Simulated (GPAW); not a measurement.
# LaN (P4/nmm) in GPAW: band structure with r2SCAN

Aim: the band structure of LaN with r2SCAN.

Everything below comes from runs of GPAW 26.7.0. Logs are shortened: lines on timing, memory, paths and dates and some standing lists are left out, and cuts for length are marked. The log counts tension as positive stress, the text compression.

**1. The structure**

Symmetry: P4/nmm, No. 129, tetragonal system. Conventional cell: a = 4.458 Å, b = 4.458 Å, c = 3.756 Å, α = 90.00°, β = 90.00°, γ = 90.00°. Around La (site symmetry 4mm) lie 4 N at 2.44 Å. N (site symmetry -4m2) has 4 La at 2.44 Å as nearest neighbours.

The cell comes from a database or a generator and needn't be the stable form of this composition.

**2. Band structure, r2SCAN**

Input file run.py:

```python
from ase import Atoms
from ase.dft.bandgap import bandgap
from ase.io import write
from ase.units import GPa
from gpaw import GPAW, PW

atoms = Atoms(['La', 'La', 'N', 'N'],
              cell=[[4.458485, 0.0, 0.0],
                    [0.0, 4.458485, 0.0],
                    [0.0, 0.0, 3.756109]],
              scaled_positions=[[0.0, 0.5, 0.73851],
                                [0.5, 0.0, 0.26149],
                                [0.0, 0.0, 0.0],
                                [0.5, 0.5, 0.0]],
              pbc=True)

calc = GPAW(mode=PW(800),
            xc='MGGA_X_R2SCAN+MGGA_C_R2SCAN',
            kpts={'size': (5, 5, 6), 'gamma': True},
            occupations={'name': 'fermi-dirac', 'width': 0.05},
            nbands=36,
            convergence={'density': 1e-05, 'energy': 1e-05},
            maxiter=150,
            txt='gpaw.txt')
atoms.calc = calc
energy = atoms.get_potential_energy()
forces = atoms.get_forces()
stress = atoms.get_stress()
calc.write('gs.gpw')
write('result.traj', atoms)
print(f'Energy: {energy:.6f} eV')
print('Forces (eV/A):')
print(forces.round(4))
print('Stress (GPa):', (stress / GPa).round(3))
print('Fermi level:', round(calc.get_fermi_level(), 4), 'eV')
print(f'Gap: {bandgap(calc)[0]:.4f} eV, direct: {bandgap(calc, direct=True)[0]:.4f} eV')

path = atoms.cell.bandpath('GXMGZRAZ,XR,MA', npoints=60, eps=1e-4)
bs_calc = calc.fixed_density(kpts=path, symmetry='off', nbands=54,
                             convergence={'bands': 'CBM+6.0', 'eigenstates': 1e-6}, txt='bands.txt')
bs = bs_calc.band_structure()
bs.write('bs.json')
print(f'Gap on the path: {bandgap(bs_calc)[0]:.4f} eV')
```

Potentials or basis: GPAW PAW data sets (gpaw-data 1.2.1), pw.

Run with:

```
> OMP_NUM_THREADS=1 python run.py
```

gpaw.txt:

```text
__  _  _
 | _ |_)|_||  |
 |__||  | ||/\| - 26.7.0

Input parameters:
  mode=PW(ecut=800.0),
  convergence={'density': 1e-05, 'energy': 1e-05},
  kpts=MonkhorstPack(size=(5, 5, 6), gamma=True),
  maxiter=150,
  nbands=36,
  occupations=Occupations(name='fermi-dirac', width=0.05),
  xc=XC(name='MGGA_X_R2SCAN+MGGA_C_R2SCAN')

Diagonalizing LCAO Hamiltonian
Converting LCAO to pw mode
    .----------.
   /|          |
  / |          |
 * La          |
 |  |          |
 |  .----------.
 | /    N     /
 |/    La    /
 N----------*

Atoms  # Å, Bohr magnetons
|   | symbol |        x |        y |        z |    initial magnetic moments |
|---|--------|----------|----------|----------|-----------------------------|
| 0 |     La | 0.000000 | 2.229242 | 2.773924 | ( 0.0000,  0.0000,  0.0000) |
| 1 |     La | 2.229242 | 0.000000 | 0.982185 | ( 0.0000,  0.0000,  0.0000) |
| 2 |      N | 0.000000 | 0.000000 | 0.000000 | ( 0.0000,  0.0000,  0.0000) |
| 3 |      N | 2.229242 | 2.229242 | 0.000000 | ( 0.0000,  0.0000,  0.0000) |

Unit cell  # Å
| periodic |        x |        y |        z |  lengths |    angles |
|----------|----------|----------|----------|----------|-----------|
|      yes | 4.458485 | 0.000000 | 0.000000 | 4.458485 | 90.000000 |
|      yes | 0.000000 | 4.458485 | 0.000000 | 4.458485 | 90.000000 |
|      yes | 0.000000 | 0.000000 | 3.756109 | 3.756109 | 90.000000 |

Number of symmetries: 8
Symmetry operations  # r_c * U_cc + t_c -> r_c
|   | kind |            matrix            |
|---|------|------------------------------|
| 0 |  E   |  1, 0, 0,  0, 1, 0,  0, 0, 1 |
| 1 |  σ   |  1, 0, 0,  0,-1, 0,  0, 0, 1 |
| 2 |  C2  |  0, 1, 0,  1, 0, 0,  0, 0,-1 |
| 3 |  S4  |  0, 1, 0, -1, 0, 0,  0, 0,-1 |
| 4 |  S4  |  0,-1, 0,  1, 0, 0,  0, 0,-1 |
| 5 |  C2  |  0,-1, 0, -1, 0, 0,  0, 0,-1 |
| 6 |  σ   | -1, 0, 0,  0, 1, 0,  0, 0, 1 |
| 7 |  C2  | -1, 0, 0,  0,-1, 0,  0, 0, 1 |

BZ-sampling:
  Number of BZ points: 150
  Number of IBZ points: 24

  Monkhorst-Pack size: [5, 5, 6]
  Monkhorst-Pack shift: [0.0, 0.0, 0.08333333333333333]

K-points  # in reciprocal-cell coordinates
|     |                                coordinates |     weight |
|-----|--------------------------------------------|------------|
|   0 | (  0.00000000,   0.00000000,   0.00000000) | 0.00666667 |
|   1 | (  0.00000000,   0.00000000,   0.16666667) | 0.01333333 |
|   2 | (  0.00000000,   0.00000000,   0.33333333) | 0.01333333 |
|   3 | (  0.00000000,   0.00000000,   0.50000000) | 0.00666667 |
|   4 | (  0.20000000,   0.00000000,   0.00000000) | 0.02666667 |
|   5 | (  0.20000000,   0.00000000,   0.16666667) | 0.05333333 |
|   6 | (  0.20000000,   0.00000000,   0.33333333) | 0.05333333 |
|   7 | (  0.20000000,   0.00000000,   0.50000000) | 0.02666667 |
|   8 | (  0.20000000,   0.20000000,   0.00000000) | 0.02666667 |
|   9 | (  0.20000000,   0.20000000,   0.16666667) | 0.05333333 |
| ... |                                            |            |
|  23 | (  0.40000000,   0.40000000,   0.50000000) | 0.02666667 |

Plane wave coefficients: 3862
Cutoff: 800.0 eV

Spin-components: 1 (collinear spins)
Bands:           36
Projectors:      26
Spin-degeneracy: 2
Datatype:        complex128

Parallelization:
  kpt:    1
  domain: 1
  band:   1

Density:
  Valence electrons: 32.0
  Components: 1
  Grid points: [30 30 25]
  Charge: 0.0  # |e|

Potential:
  Grid points: [30 30 25]

species:
  La:
    name:    Lanthanum
    Z:       57.0
    valence: 11
    core:    46
    charge:  0.0  # [|e|]
    compensation charges:
      type: gauss
      rc: 0.35  # [Å]
      lmax: 2
    cutoffs:
      filter: 1.17  # [Å]
      core: 2.19  # [Å]
    projectors
    | kind |    occ | energy [eV] | rcut [Å] |
    |------|--------|-------------|----------|
    |   5s |  2.000 |     -38.923 |    1.164 |
    |   6s |  2.000 |      -3.679 |    1.164 |
    |   5p |  6.000 |     -22.400 |    1.164 |
    |   6p |  0.000 |      -1.352 |    1.164 |
    |   5d |  1.000 |      -3.090 |    1.164 |
    |   4f |  0.000 |      -4.340 |    1.164 |
    |    d |        |      24.122 |    1.164 |
    |    f |        |      22.872 |    1.164 |

    Using partial waves for La as LCAO basis

  N:
    name:    Nitrogen
    Z:       7.0
    valence: 5
    core:    2
    charge:  0.0  # [|e|]
    compensation charges:
      type: gauss
      rc: 0.18  # [Å]
      lmax: 2
    cutoffs:
      filter: 1.11  # [Å]
      core: 0.96  # [Å]
    projectors
    | kind |    occ | energy [eV] | rcut [Å] |
    |------|--------|-------------|----------|
    |   2s |  2.000 |     -18.583 |    0.603 |
    |   2p |  3.000 |      -7.089 |    0.529 |
    |    s |        |       8.629 |    0.603 |
    |    p |        |      20.123 |    0.529 |
    |    d |        |       0.000 |    0.577 |

    Using partial waves for N as LCAO basis

Reference energy: -465189.688451  # eV

eigensolver:
  PPCG
  Converge bands: occupied
  niter=2

density mixing:
  MSR1-Mixer
  Pratt-step length: 0.05
  Maximum mixing coefficient: 0.75
  Old densities: 10
  SVD Regularization: 0.005
  Good broyden scale: 1.0
  Trust region scale: 1.0
  Backstep threshold: 4.0
  History deletion threshold: 6.0
  Fourier metric: weight=20.0, sigma=0.015

occupation numbers:
  Fermi-Dirac:
    width: 0.0500  # eV

poisson solver:
  ecut: 6400.0  # eV

xc functional:
  name: MGGA_X_R2SCAN+MGGA_C_R2SCAN with 2 nearest neighbor stencil

convergence criteria:
- Maximum integral of absolute [dens]ity change: 1e-05 electrons / valence electron
- Maximum [total energy] change in last 3 cyles: 1e-05 eV / valence electron
- Maximum integral of absolute [eigenst]ate change: 4e-08 eV^2 / valence electron
maximum number of iterations: 150

SCF iterations
|iter     | |      energy | eigst |  dens |
|---------|-|-------------|-------|-------|
|iter:   1| |  -79.737567 | -0.03 |       |
|iter:   2| |  -65.788490 | -1.05 | -0.78 |
|iter:   3| |  -64.651217 | +0.73 | -0.82 |
|iter:   4| |  -62.979398 | +0.20 | -0.99 |
|iter:   5| |  -62.968065 | -1.22 | -1.51 |
|iter:   6| |  -62.956431 | -2.31 | -1.93 |
|iter:   7| |  -62.956816 | -2.98 | -2.50 |
|iter:   8| |  -62.956597 | -4.04 | -2.86 |
|iter:   9| |  -62.956590c| -4.61 | -3.50 |
|iter:  10| |  -62.956590c| -6.51 | -4.07 |
|iter:  11| |  -62.956590c| -7.49c| -4.70 |
|iter:  12| |  -62.956590c| -8.31c| -5.43c|

Converged in 12 steps
Energy contributions relative to reference atoms: (reference = -465189.688451)

Energy contributions:
  Kinetic:          12.110055
  Coulomb:          -5.674789
  Zero:             -1.981235
  External:          0.000000
  Xc:              -67.410622
  Entropy:          -0.000000
  Spinorbit:         0.000000
  ----------------------------
  Free energy:     -62.956590
  Extrapolated:    -62.956590

dipole moment: (-39.524073, -39.524073, -18.703489)  # |e|*Ang

Fermi level: 11.246
Eigenvalues  # (at kpt = [0.000, 0.000, 0.000])
| band index |      eig [eV] | occ [0-2] |
|------------|---------------|-----------|
|          0 |       -22.131 |     2.000 |
|        ... |               |           |
|          8 |        -2.897 |     2.000 |
|          9 |        -1.950 |     2.000 |
|         10 |         7.297 |     2.000 |
|         11 |         8.986 |     2.000 |
|         12 |         8.986 |     2.000 |
|         13 |         9.038 |     2.000 |
[... 8 lines left out ...]
|         22 |        14.222 |     0.000 |
|         23 |        14.222 |     0.000 |
|        ... |               |           |
|         35 |        16.457 |     0.000 |

Gap: 1.975 eV
Transition (v -> c):
  (s=0, k=8, n=15, [0.20, 0.20, 0.00]) -> (s=0, k=0, n=16, [0.00, 0.00, 0.00])
Direct/indirect transitions are different
Direct gap: 2.277 eV
Transition at: (s=0, k=0, n=15, [0.00, 0.00, 0.00])

Forces  # eV/Ang
|       x |       y |        z |
|---------|---------|----------|
| 0.00000 | 0.00000 | -0.04381 |  # La   0
| 0.00000 | 0.00000 |  0.04381 |  # La   1
| 0.00000 | 0.00000 |  0.00000 |  # N    2
| 0.00000 | 0.00000 |  0.00000 |  # N    3

Stress tensor  # eV/Ang^3
|        x |        y |        z |
|----------|----------|----------|
| 0.004804 | 0.000000 | 0.000000 |
| 0.000000 | 0.004804 | 0.000000 |
| 0.000000 | 0.000000 | 0.006402 |

# Writing to gs.gpw (mode='')
```

stdout:

```text
Energy: -62.956590 eV
Forces (eV/A):
[[ 0.      0.     -0.0438]
 [ 0.      0.      0.0438]
 [ 0.      0.      0.    ]
 [ 0.      0.      0.    ]]
Stress (GPa): [0.77  0.77  1.026 0.    0.    0.   ]
Fermi level: 11.2457 eV
Gap: 1.9753 eV, direct: 2.2772 eV
Gap on the path: 1.9733 eV
```

It took 10 min on 1 thread of Arm Neoverse V1, shared host; peak memory 1.4 GiB.

What came out:

| Item | Value |
| --- | --- |
| Free energy | -62.9566 eV |
| Pressure | -0.9 GPa |
| Largest force | 0.044 eV/Å |
| Band gap on the k mesh | 1.98 eV, indirect (least direct gap 2.28 eV) |
| Band gap along the path | 1.97 eV, indirect (least direct gap 2.28 eV) |

Forces in eV/Å, atoms in the order of the input:
```
La   0.000  0.000 -0.044
La   0.000  0.000  0.044
N    0.000  0.000  0.000
N    0.000  0.000  0.000
```

Levels at the corners of the path, in eV from the valence-band top:
```tsv
point	band 12	band 13	band 14	band 15	band 16	band 17	band 18	band 19	band 20	band 21
Γ	-1.26	-1.26	-1.21	-0.30	-0.30	1.97	2.23	2.96	3.72	3.82
X	-2.08	-1.14	-1.14	-1.05	-1.05	2.19	2.19	3.08	3.08	3.35
M	-2.94	-1.50	-1.50	-0.60	-0.60	2.07	2.07	2.77	2.77	3.93
Γ	-1.26	-1.26	-1.21	-0.30	-0.30	1.97	2.23	2.96	3.72	3.82
Z	-2.90	-2.04	-2.04	-1.36	-1.36	3.03	3.40	3.90	4.03	4.18
R	-2.39	-2.00	-2.00	-1.34	-1.34	3.66	3.66	4.01	4.01	4.10
A	-1.69	-1.32	-1.32	-1.21	-1.21	3.13	3.13	3.26	3.26	4.02
Z	-2.90	-2.04	-2.04	-1.36	-1.36	3.03	3.40	3.90	4.03	4.18
X	-2.08	-1.14	-1.14	-1.05	-1.05	2.19	2.19	3.08	3.08	3.35
R	-2.39	-2.00	-2.00	-1.34	-1.34	3.66	3.66	4.01	4.01	4.10
M	-2.94	-1.50	-1.50	-0.60	-0.60	2.07	2.07	2.77	2.77	3.93
A	-1.69	-1.32	-1.32	-1.21	-1.21	3.13	3.13	3.26	3.26	4.02
```

Caveat: one-centre terms of the f shell are cut off; the PAW data sets were made with another functional, which shifts forces and pressure a little; spin-orbit coupling is left out, which moves the levels of the heavy elements. r2SCAN opens gaps a little over a GGA but as a rule still falls short of measured ones.
